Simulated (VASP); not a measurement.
# WS2 (P6_3/mmc) in VASP: settings compared, part 2 of 4

VASP 6.6.1. Earlier steps stand in the parts before.

**3. Relaxation of cell and atoms, rev-vdW-DF2**

This run uses another cell than the first one, of 18.01 Å³/atom, 0.987 times its volume.

Input file INCAR:

```
SYSTEM = WS2
AGGAC = 0.0
ALGO = Normal
EDIFF = 1E-7
EDIFFG = -0.005
ENCUT = 600
GGA = MK
IBRION = 2
ISIF = 3
ISMEAR = 0
KPAR = 2
LASPH = .True.
LCHARG = .False.
LREAL = .False.
LUSE_VDW = .True.
LWAVE = .False.
NELM = 80
NSW = 90
PARAM1 = 0.1234
PARAM2 = 0.711357
PREC = Accurate
SIGMA = 0.03
ZAB_VDW = -1.8867
```

Input file KPOINTS:

```
k-points
0
Gamma
  12 12 3
  0 0 0
```

Input file POSCAR:

```
WS2                                     
1.0
    3.1701134569     -0.0000000000     -0.0000000000
   -1.5850567285      2.7453987826      0.0000000000
    0.0000000000      0.0000000000     12.4181530549
  W               S             
     2     4
Direct
     0.3333333300000021    0.6666666699999979    0.2500000000000000
     0.6666666699999979    0.3333333300000021    0.7500000000000000
     0.3333333300000021    0.6666666699999979    0.6229214931898046
     0.6666666699999979    0.3333333300000021    0.1229214931898047
     0.3333333300000021    0.6666666699999979    0.8770785068101954
     0.6666666699999979    0.3333333300000021    0.3770785068101953
```

Potentials or basis: VASP PAW PBE potentials, release 64 (W_sv, S).

Command:

```
$ cat potpaw_PBE.64/W_sv/POTCAR potpaw_PBE.64/S/POTCAR > POTCAR
$ mpirun -np 2 vasp_std > vasp.out
```

Wall time 9.6 min (2 MPI ranks of Intel Xeon Platinum 8259CL at 2.50GHz (Skylake/Cascade Lake), shared host); peak memory 0.73 GiB.

The run converged. Its results:

* Free energy: -37.0766 eV
* Energy gained by relaxing: 0.0 meV/atom
* Ionic steps: 3
* Pressure after relaxing: 0.0 GPa
* Band gap on the k mesh: 0.98 eV, indirect (least direct gap 1.80 eV)

Final structure:
```cif
data_structure
_symmetry_space_group_name_H-M 'P 1'
_symmetry_Int_Tables_number 1
_cell_length_a 3.1703
_cell_length_b 3.1703
_cell_length_c 12.4157
_cell_angle_alpha 90.000
_cell_angle_beta 90.000
_cell_angle_gamma 120.000
_cell_volume 108.07
loop_
_atom_site_label
_atom_site_type_symbol
_atom_site_fract_x
_atom_site_fract_y
_atom_site_fract_z
_atom_site_occupancy
W1 W 0.33333 0.66667 0.25000 1
W2 W 0.66667 0.33333 0.75000 1
S1 S 0.33333 0.66667 0.62294 1
S2 S 0.66667 0.33333 0.12294 1
S3 S 0.33333 0.66667 0.87706 1
S4 S 0.66667 0.33333 0.37706 1
```

Levels at points of the mesh, in eV from the valence-band top:
```
           k point  band 22  band 23  band 24  band 25  band 26  band 27  band 28  band 29  band 30  band 31
(0.00, 0.00, 0.00)    -2.14    -2.14    -1.49    -1.18     0.00     2.30     2.31     2.32     2.32     2.33
(0.50, 0.00, 0.00)    -2.70    -1.92    -1.72    -1.64    -1.47     2.26     2.30     2.54     2.83     3.11
```

Caveat: the PAW data sets were made with another functional, which shifts forces and pressure a little; spin-orbit coupling is left out, which moves the levels of the heavy elements; an odd mesh through Γ misses points on the zone boundary, where band edges often lie.

**4. Relaxation of cell and atoms, PBE**

Input file INCAR:

```
SYSTEM = WS2
PREC = Accurate
ENCUT = 600
EDIFF = 1E-6
ISMEAR = 0
SIGMA = 0.03
LREAL = .False.
LASPH = .True.
NELM = 80
ALGO = Normal
ISIF = 3
LWAVE = .False.
LCHARG = .False.
GGA = PE
IBRION = 2
NSW = 90
EDIFFG = -0.01
KPAR = 2
```

Input file KPOINTS:

```
regular mesh
0
Gamma
  12 12 3
  0 0 0
```

Input file POSCAR:

```
WS2
1.0
    3.1800000000      0.0000000000      0.0000000000
   -1.5900000000      2.7539607800      0.0000000000
    0.0000000000      0.0000000000     12.5000000000
W S
2 4
Direct
    0.3333333300      0.6666666700      0.2500000000
    0.6666666700      0.3333333300      0.7500000000
    0.3333333300      0.6666666700      0.6250000000
    0.6666666700      0.3333333300      0.1250000000
    0.3333333300      0.6666666700      0.8750000000
    0.6666666700      0.3333333300      0.3750000000
```

Potentials or basis: VASP PAW PBE potentials, release 64 (W_sv, S).

Command:

```
$ cat potpaw_PBE.64/W_sv/POTCAR potpaw_PBE.64/S/POTCAR > POTCAR
$ mpirun -np 2 vasp_std > vasp.out
```

OUTCAR:

```text
SYSTEM = WS2
   PREC = Accurate
   ENCUT = 600
   EDIFF = 1E-6
   ISMEAR = 0
   LREAL = .False.
   LASPH = .True.
   NELM = 80
   ISIF = 3
   GGA = PE
   IBRION = 2
   NSW = 90
   EDIFFG = -0.01

 ion  position               nearest neighbor table
   1  0.333  0.667  0.250-   4 2.41   6 2.41   4 2.41   6 2.41   4 2.41   6 2.41
   2  0.667  0.333  0.750-   3 2.41   5 2.41   3 2.41   5 2.41   3 2.41   5 2.41
   3  0.333  0.667  0.625-   2 2.41   2 2.41   2 2.41
   4  0.667  0.333  0.125-   1 2.41   1 2.41   1 2.41
   5  0.333  0.667  0.875-   2 2.41   2 2.41   2 2.41
   6  0.667  0.333  0.375-   1 2.41   1 2.41   1 2.41

  LATTYP: Found a hexagonal cell.
 ALAT       =     3.1800000000
 C/A-ratio  =     3.9308176101

  Lattice vectors:

 A1 = (   3.1800000000,   0.0000000000,   0.0000000000)
 A2 = (  -1.5900000000,   2.7539607800,   0.0000000000)
 A3 = (   0.0000000000,   0.0000000000,  12.5000000000)

Analysis of symmetry for initial positions (statically):
=====================================================================
 Subroutine PRICEL returns:
 Original cell was already a primitive cell.

 Routine SETGRP: Setting up the symmetry group for a
 hexagonal supercell.

 Subroutine GETGRP returns: Found 24 space group operations
 (whereof 12 operations were pure point group operations)
 out of a pool of 24 trial point group operations.

The static configuration has the point symmetry D_3d.
 The point group associated with its full space group is D_6h.

Analysis of symmetry for dynamics (positions and initial velocities):
=====================================================================
 Subroutine PRICEL returns:
 Original cell was already a primitive cell.

 Routine SETGRP: Setting up the symmetry group for a
 hexagonal supercell.

 Subroutine GETGRP returns: Found 24 space group operations
 (whereof 12 operations were pure point group operations)
 out of a pool of 24 trial point group operations.

The dynamic configuration has the point symmetry D_3d.
 The point group associated with its full space group is D_6h.

 Subroutine INISYM returns: Found 24 space group operations
[... 146 lines left out ...]

 number of electron      51.9999998 magnetization

 Free energy of the ion-electron system (eV)
  ---------------------------------------------------
  ext. energy  EPLUGINS =         0.00000000
  ---------------------------------------------------
  free energy    TOTEN  =       -47.28280785 eV

  energy without entropy =      -47.28280785  energy(sigma->0) =      -47.28280785

------------------------ aborting loop because EDIFF is reached ----------------------------------------

  FORCE on cell =-STRESS in cart. coord.  units (eV):
  Direction    XX          YY          ZZ          XY          YZ          ZX
  --------------------------------------------------------------------------------------
  -------------------------------------------------------------------------------------
  Total        1.1411571      1.1411571      2.3932149      0.0000000      0.0000000      0.0000000
  in kB       16.7017169     16.7017169     35.0265532      0.0000000      0.0000000      0.0000000
  external PRESSURE =      22.8099957 kB  Pullay stress =       0.0000000 kB
[... 101 lines left out ...]
  FREE ENERGIE OF THE ION-ELECTRON SYSTEM (eV)
  ---------------------------------------------------
  free  energy   TOTEN  =       -47.2944687432 eV

  energy  without entropy=      -47.2944687432  energy(sigma->0) =      -47.29446874

 E-fermi :   5.9300     XC(G=0): -10.0597

 val. band max:        5.6241641532   @ k =   0.0000   0.0000   0.0000
 cond. band min:       7.1450609542   @ k =   0.1667   0.1667   0.0000
 fundamental gap:      1.5208968010
 Fermi energy:         5.9300040236

 k-point     1 :       0.0000    0.0000    0.0000
  band No.  band energies     occupation
      1     -68.6416      2.00000
      2     -68.6416      2.00000
      3     -32.8850      2.00000
      4     -32.8849      2.00000
      5     -32.7207      2.00000
      6     -32.7207      2.00000
[... 805 lines left out ...]
     30       8.0601      0.00000
     31       8.9826      0.00000

 [... further k-points ...]

[... ionic steps 4 to 10 ...]

--------------------------------------- Ionic step       11  -------------------------------------------

 number of electron      51.9999987 magnetization

------------------------ aborting loop because EDIFF is reached ----------------------------------------
[... 75 lines left out ...]
--------------------------------------- Ionic step       13  -------------------------------------------

 number of electron      51.9999990 magnetization

 Free energy of the ion-electron system (eV)
  ---------------------------------------------------
  ext. energy  EPLUGINS =         0.00000000
  ---------------------------------------------------
  free energy    TOTEN  =       -47.35876604 eV

  energy without entropy =      -47.35876604  energy(sigma->0) =      -47.35876604

 E-fermi :   5.6161     XC(G=0):  -9.8908

 val. band max:        5.3557307942   @ k =   0.0000   0.0000   0.0000
 cond. band min:       6.8901886391   @ k =   0.3333   0.3333   0.0000
 fundamental gap:      1.5344578449
 Fermi energy:         5.6161197467

 k-point     1 :       0.0000    0.0000    0.0000
  band No.  band energies     occupation
      1     -68.9614      2.00000
      2     -68.9614      2.00000
      3     -33.1888      2.00000
      4     -33.1888      2.00000
      5     -33.0459      2.00000
      6     -33.0459      2.00000
[... 840 lines left out ...]
  FREE ENERGIE OF THE ION-ELECTRON SYSTEM (eV)
  ---------------------------------------------------
  free  energy   TOTEN  =       -47.3587660428 eV

  energy  without entropy=      -47.3587660428  energy(sigma->0) =      -47.35876604

 reached required accuracy - stopping structural energy minimisation
```

OSZICAR:

```text
N       E                     dE             d eps       ncg     rms          rms(c)
DAV:   1     0.554214891365E+03    0.55421E+03   -0.31060E+04  2548   0.185E+03
DAV:   2    -0.120275275344E+02   -0.56624E+03   -0.55425E+03  2770   0.471E+02
DAV:   3    -0.490208861369E+02   -0.36993E+02   -0.36353E+02  3055   0.106E+02
[... 136 lines left out ...]
DAV:   3    -0.473588149237E+02    0.12528E-03   -0.27964E-04  2809   0.916E-02    0.625E-02
DAV:   4    -0.473587797639E+02    0.35160E-04   -0.71602E-05  2588   0.474E-02    0.496E-02
DAV:   5    -0.473587694801E+02    0.10284E-04   -0.19031E-05  2791   0.277E-02    0.223E-02
DAV:   6    -0.473587662071E+02    0.32731E-05   -0.81432E-06  2632   0.152E-02    0.554E-03
DAV:   7    -0.473587660428E+02    0.16428E-06   -0.10869E-06  1752   0.789E-03
  13 F= -.47358766E+02 E0= -.47358766E+02  d E =-.344659E-02
```

Run time: 5.6 min. Hardware: 2 MPI ranks of Intel Xeon 6975P-C (Granite Rapids), shared host; peak memory 0.35 GiB.

Results:

| Item | Value |
| --- | --- |
| Free energy | -47.3588 eV |
| Relaxed volume | 20.65 Å³/atom |
| Relaxed cell | a = 3.189 Å, b = 3.189 Å, c = 14.073 Å, α = 90.00°, β = 90.00°, γ = 120.00° |
| Space group after relaxing (to 0.05 Å) | P6_3/mmc (No. 194) |
| Energy gained by relaxing | 12.7 meV/atom |
| Ionic steps | 13 |
| Pressure after relaxing | 0.0 GPa |
| Largest force after relaxing | 0.004 eV/Å |
| Band gap on the k mesh | 1.53 eV, indirect (least direct gap 1.79 eV) |

Forces in eV/Å, atoms in the order of the input:
```
W    0.000  0.000  0.000
W    0.000  0.000  0.000
S    0.000  0.000  0.004
S    0.000  0.000  0.004
S    0.000  0.000 -0.004
S    0.000  0.000 -0.004
```

Stress tensor (GPa, compression positive):
```
-0.05  0.00  0.00
 0.00 -0.05  0.00
 0.00  0.00  0.06
```

Step by step:
| step | energy change (eV) | largest force (eV/Å) | pressure (GPa) | volume (Å³) |
| --- | --- | --- | --- | --- |
| 1 | 0.0000 | 0.1311 | 2.28 | 109.47 |
| 2 | 0.0319 | 0.7272 | -4.02 | 113.63 |
| 3 | -0.0117 | 0.1739 | 0.00 | 110.87 |
| 4 | -0.0178 | 0.1672 | 0.03 | 111.29 |
| 5 | -0.0333 | 0.1432 | 0.14 | 112.55 |
| 6 | -0.0533 | 0.0862 | 0.50 | 115.05 |
| 7 | -0.0632 | 0.0831 | 1.73 | 119.98 |
| 8 | -0.0666 | 0.0384 | 1.34 | 120.60 |
| 9 | -0.0721 | 0.0915 | 0.23 | 122.49 |
| 10 | -0.0725 | 0.1296 | -0.08 | 123.05 |
| 11 | -0.0737 | 0.1054 | -0.07 | 123.22 |
| 12 | -0.0758 | 0.0322 | -0.03 | 123.72 |
| 13 | -0.0760 | 0.0042 | -0.01 | 123.91 |

Final structure:
```
W S
1.0
     3.18860    0.00000    0.00000
    -1.59430    2.76141    0.00000
     0.00000    0.00000   14.07311
W S
2 4
Cartesian
  0.0000 1.8409 3.5183
  1.5943 0.9205 10.5548
  0.0000 1.8409 8.9840
  1.5943 0.9205 1.9475
  0.0000 1.8409 12.1256
  1.5943 0.9205 5.0891
```

Caveat: spin-orbit coupling is left out, which moves the levels of the heavy elements; an odd mesh through Γ misses points on the zone boundary, where band edges often lie; this functional lacks dispersion, which binds the layers, so the pressure and a relaxed spacing across them are unreliable; the volume moved by +13 % from the deposited cell, more than functionals usually miss.

[end of part 2 of 4]
